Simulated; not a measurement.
## Charge transition levels of the Cd on the Sn site in SnS2, term by term

The calculation used an electronic-structure code, DFT PBE, scalar-relativistic, plane waves, PAW. Settings: 420 eV cutoff, 2×2×2 k-mesh, shifted by half a step, Gaussian smearing of 0.01 eV, collinear spin in charge -1 alone.

Host crystal, relaxed:

```xyz
3
Lattice="3.7031 0.0000 0.0000 -1.8516 3.2070 0.0000 0.0000 0.0000 6.8277" Properties=species:S:1:pos:R:3 pbc="T T T"
Sn    0.0000    0.0000    0.0000
S     0.0000    2.1380    1.4779
S     1.8516    1.0690    5.3498
```

The Cd on the Sn site was set at (0.000, 0.000, 0.000) of the host cell, in a supercell of 48 sites (1297 Å³), relaxed at fixed cell in each charge q. The host's Kohn–Sham gap is 1.53 eV and its static dielectric constant 12.3 (mean). For each charge: the supercell's free energy over the neutral one with q electrons exchanged at the valence band top, F(q) − F(0) + qE_v; the image-charge term; and the term that aligns the potential far from the defect with the host's.

```csv
q,F(q) − F(0) + qE_v (eV),image charge (eV),alignment (eV)
0,0.000,0.000,0.000
-1,0.244,0.187,0.017
-2,0.729,0.746,0.029
```

Q: Add the terms and find the levels between neighbouring charges, ε(q/q′) = [A(q′) − A(q)]/(q − q′), with and without the two corrections.

A: A(q): 0.000 eV for 0, 0.448 eV for -1, 1.504 eV for -2.
| level | corrected (eV over E_v) | uncorrected (eV) |
| --- | --- | --- |
| (0/-1) | 0.45 | 0.24 |
| (-1/-2) | 1.06 | 0.49 |

As a check, a point charge in a simple cubic cell of this volume has q²αe²/(2εL) = 0.152 q² eV (e² = 14.40 eV Å, α = 2.837, L = 10.91 Å); the shape of the real cell and the anisotropy of ε can change it somewhat. The term grows as q², so it pushes donor levels down and acceptor levels up. The program doubts the alignment for q = -2, so levels beside it are uncertain by about that term.

Q: Which of these charges is lowest with the Fermi level at the valence band top, at mid-gap and at the conduction band bottom?

A: The line A(q) + qE_F that lies lowest gives the charge: 0 at E_F = 0.00 eV, -1 at E_F = 0.77 eV, -2 at E_F = 1.53 eV. In charge 0, -1 the cell has partly filled levels, from a carrier spread over the host's bands, a defect level that the small cell broadens into a band, or a degenerate defect level that the symmetric start can't split, so the levels beside it are doubtful. Charges beyond those computed could lie lower near the band edges.

Q: The neutral defect forms at 2.21 eV with atoms taken from and returned to the elements. What are the formation energies at those three Fermi levels, and what share of sites would hold the defect at 1200 K with E_F at mid-gap, if the host still stood at that temperature?

A: E_f = E_f(0) + A(q) + qE_F = 2.21, 1.89, 0.65 eV. In the dilute limit the share is exp(−E_f/k_BT) = exp(−1.890/0.1034) = 1.2×10⁻⁸, leaving out degeneracy and vibrational entropy. Both elements stand at their elemental potentials, a limit that the host or competing compounds often put out of reach. The small cell and the narrow Kohn–Sham gap leave errors of tenths of an eV or more, which change the share by orders of magnitude.

Cadmium on the tin site behaves as a double acceptor, as valence counting predicts: Cd(II) replaces Sn(IV) and leaves the surrounding sulfur framework two electrons short. The holes probably reside mainly in S 3p states, since the Cd 4d shell is filled and lies deeper. Charge -2 fills both holes and restores a closed-shell configuration, which is why it takes over as the Fermi level rises.

Much of the apparent depth of the levels comes from the electrostatic correction: the second level moves from 0.49 to 1.06 eV, so its position depends heavily on how screening is described in this layered crystal. Taken tentatively, the levels suggest a poor source of free holes and a centre that would instead compensate donors in n-type material, where its formation energy is lowest. A spin-polarised two-hole state of the neutral defect was not tested; if it were lower in energy, the first acceptor level would move further from the valence band.

Timing: 7 of the runs behind this (inputs of 2 to 48 atoms) took 6.6 s to 4.9 min of wall time each (median 53 s), on 1 to 10 threads of various Arm Neoverse and Intel Xeon processors (where recorded). For example: PBE single point, 53 s on 4 threads; PBE relaxation (3 runs), 3.3 to 4.9 min each on 4 threads. Launch command of the longest: `dft run input.yaml --threads 4 --pin off --max-ram 10240MiB --backend cpu --events-out ev --progress --plain --runs-dir out`. Each time covers all that its run computed. Some machines were shared, and the program was a development build.
